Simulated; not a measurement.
Th3P4 — electric field gradients

The cell is a COD entry, ions relaxed with PBE at fixed cell.

Space group I-43d (No. 220); a = 8.6000 Å.

```csv
site,Wyckoff,site symmetry,x,y,z
Th,12a,-4..,0.3750,0.0000,0.2500
P,16c,.3.,0.0793,0.0793,0.0793
```

One atom of each set is listed; the run and its k-mesh use a cell of 14 atoms with edges of 7.45, 7.45, 7.45 Å.

The numbers come from a DFT calculation (PBE, plane waves and PAW, scalar-relativistic, 420 eV cutoff, Γ-centred 5×5×5 k-points, Fermi–Dirac smearing 0.02 eV).

C_Q = eQV_zz/h, which is 24.18 MHz for Q = 1 b and V_zz = 10²¹ V/m²; η = (V_xx − V_yy)/V_zz.

```tsv
site	atoms	first shell	V_zz (10²¹ V/m²)	η	C_Q (MHz)
Th	6	8 P at 2.94–3.01 Å	1.00	0.00	–
P	8	6 Th at 2.94–3.01 Å	-0.60	0.00	–
```

An axis of threefold or higher order runs through Th and P, so V_zz lies along it and η is zero.

Th, P have no stable isotope with a ground-state quadrupole moment in the table, so no C_Q is given.

Spin–orbit coupling is left out, which shifts gradients on Th by tens of per cent. With a gap of 0.2 eV on this mesh, small gradients can still move by 0.1 × 10²¹ V/m² or more as the k-mesh gets denser.

The relaxation (4 steps) took 41 s of wall time (41 s of CPU time) and 0.71 GiB at its peak, on 1 thread of Intel Xeon 6975P-C (Granite Rapids) (x86_64; 48 cores open to the job, memory cap 3.0 GiB, no GPU), a shared host with a load of 0.4 a core.
